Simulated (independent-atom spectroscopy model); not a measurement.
FeWO₄: electron backscattering and penetration

Material: FeWO₄, density 7.469 g/cm³ (from a cell in the Crystallography Open Database). Simulated by single-scattering Monte Carlo in a thick homogeneous target (6000 tracks per energy, so values carry statistical noise): Dirac partial-wave elastic cross sections of free atoms and continuous slowing down by the Joy-Luo formula, without straggling or secondary electrons. Tracks are followed down to 3 % of the beam energy or 100 eV, whichever is larger.

Beam tilt 0° from the normal.

| beam (keV) | backscatter coefficient | mean exit energy / beam energy | depth holding 99 % of tracks (nm) | median deposition depth (nm) | radius holding 90 % of exits (nm) |
| --- | --- | --- | --- | --- | --- |
| 2 | 0.32 | 0.68 | 40 | 12 | 18 |
| 5 | 0.33 | 0.71 | 140 | 44 | 70 |
| 15 | 0.34 | 0.72 | 790 | 240 | 410 |

Run: 0.71 s of CPU time on 1 thread of Intel(R) Xeon(R) Processor @ 2.60GHz (shared host), peak memory 0.87 GiB.
